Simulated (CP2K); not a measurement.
Set up this calculation in CP2K 2026.2, as the native input.

```yaml
Task: single point
Functional: PBE
Potentials_or_basis: POTENTIAL_UZH Co GTH-PBE-q17, Si GTH-PBE-q4; TZVP-MOLOPT-PBE-GTH basis
Density_cutoff: 11565 eV
k_mesh: 10 × 10 × 10
Occupations: fermi-dirac, width 0.05 eV
Spin: collinear spin, ferromagnetic start
Starting_moments: "[3.5, 0.0] μB"
SCF_solver: diagonalisation with k points
Quickstep_method: GPW
EPS_DEFAULT: 1.0E-10
EPS_SCF: 1.0E-6
MAX_SCF: 150
SCF_GUESS: ATOMIC
k_points_reduced_by_the_point_group: yes
Mesh_centred_on_Gamma: yes
CHOLESKY: OFF
EPS_EIGVAL: 1.0E-7
MIXING_METHOD: PULAY_MIXING
MIXING_ALPHA: 0.4
NBUFFER: 6
NGRIDS: 5
Basis_sets: Co TZVP-MOLOPT-PBE-GTH-q17, Si TZVP-MOLOPT-PBE-GTH-q4
Potentials: Co GTH-PBE-q17 of POTENTIAL_UZH, Si GTH-PBE-q4 of POTENTIAL_UZH
MULTIPLICITY_of_the_start: 6
ADDED_MOS: "[13, 18]"
REL_CUTOFF_Ry: 60 Ry
MIXING_BETA_1/bohr: 1.5 1/bohr
CUTOFF_of_the_grids: 850 Ry
```

The system is CoSi.

```
CELL_PARAMETERS angstrom
2.78133 0.00000 0.00000
0.00000 2.78133 0.00000
0.00000 0.00000 2.78133
ATOMIC_POSITIONS crystal
Co 0.00000 0.00000 0.00000
Si 0.50000 0.50000 0.50000
```

Measurements of this composition are mostly on another form, of space group No. 198.

One way to write it, as run:

cosi_scf.inp

```
&GLOBAL
  PROJECT cosi_scf
  RUN_TYPE ENERGY_FORCE
  PRINT_LEVEL LOW
&END GLOBAL
&FORCE_EVAL
  METHOD QS
  STRESS_TENSOR ANALYTICAL
  &DFT
    BASIS_SET_FILE_NAME BASIS_MOLOPT_UZH
    POTENTIAL_FILE_NAME POTENTIAL_UZH
    UKS T
    MULTIPLICITY 6
    &MGRID
      CUTOFF 850
      REL_CUTOFF 60
      NGRIDS 5
    &END MGRID
    &QS
      METHOD GPW
      EPS_DEFAULT 1.0E-10
    &END QS
    &KPOINTS
      SCHEME MONKHORST-PACK 10 10 10
      GAMMA_CENTERED T
      SYMMETRY T
      SYMMETRY_BACKEND SPGLIB
    &END KPOINTS
    &SCF
      SCF_GUESS ATOMIC
      EPS_SCF 1.0E-6
      MAX_SCF 150
      ADDED_MOS 13 18
      CHOLESKY OFF
      EPS_EIGVAL 1.0E-7
      &DIAGONALIZATION ON
        ALGORITHM STANDARD
      &END DIAGONALIZATION
      &MIXING ON
        METHOD PULAY_MIXING
        ALPHA 0.4
        BETA 1.5
        NBUFFER 6
      &END MIXING
      &SMEAR ON
        METHOD FERMI_DIRAC
        ELECTRONIC_TEMPERATURE [K] 580.226
      &END SMEAR
    &END SCF
    &XC
      &XC_FUNCTIONAL PBE
      &END XC_FUNCTIONAL
    &END XC
    &PRINT
      &KPOINTS ON
      &END KPOINTS
      &MULLIKEN ON
      &END MULLIKEN
      &MO ON
        ENERGIES T
        OCCUPATION_NUMBERS T
        &EACH
          QS_SCF 0
        &END EACH
        ADD_LAST NUMERIC
      &END MO
    &END PRINT
  &END DFT
  &SUBSYS
    &CELL
      A 2.7813340000 0.0000000000 0.0000000000
      B 0.0000000000 2.7813340000 0.0000000000
      C 0.0000000000 0.0000000000 2.7813340000
      PERIODIC XYZ
    &END CELL
    &COORD
      SCALED
      Co  0.0000000000 0.0000000000 0.0000000000
      Si  0.5000000000 0.5000000000 0.5000000000
    &END COORD
    &KIND Co
      BASIS_SET TZVP-MOLOPT-PBE-GTH-q17
      POTENTIAL GTH-PBE-q17
      MAGNETIZATION 3.5
    &END KIND
    &KIND Si
      BASIS_SET TZVP-MOLOPT-PBE-GTH-q4
      POTENTIAL GTH-PBE-q4
    &END KIND
    &PRINT
      &ATOMIC_COORDINATES ON
      &END ATOMIC_COORDINATES
      &CELL ON
      &END CELL
    &END PRINT
  &END SUBSYS
  &PRINT
    &FORCES ON
    &END FORCES
    &STRESS_TENSOR ON
    &END STRESS_TENSOR
  &END PRINT
&END FORCE_EVAL
```

Potentials or basis: POTENTIAL_UZH Co GTH-PBE-q17, Si GTH-PBE-q4; TZVP-MOLOPT-PBE-GTH basis.

The run is started by

```console
$ OMP_NUM_THREADS=1 cp2k.psmp -i cosi_scf.inp -o cosi_scf.out
```

Results of the run:

```
Pressure         : 1.1 GPa
Net moment       : 0.63 μB per cell
Absolute moment  : 0.67 μB per cell
Site moments     : Co +0.63; Si +0.00 μB
Mulliken charges : Co +0.02; Si -0.02 e
```

Caveat: Mulliken charges move with the basis; the basis of atomic orbitals isn't converged, which shifts pressures, moduli and gaps.

It took 6 min on 1 thread of Arm Neoverse V1, on a shared host, peak memory 0.48 GiB.
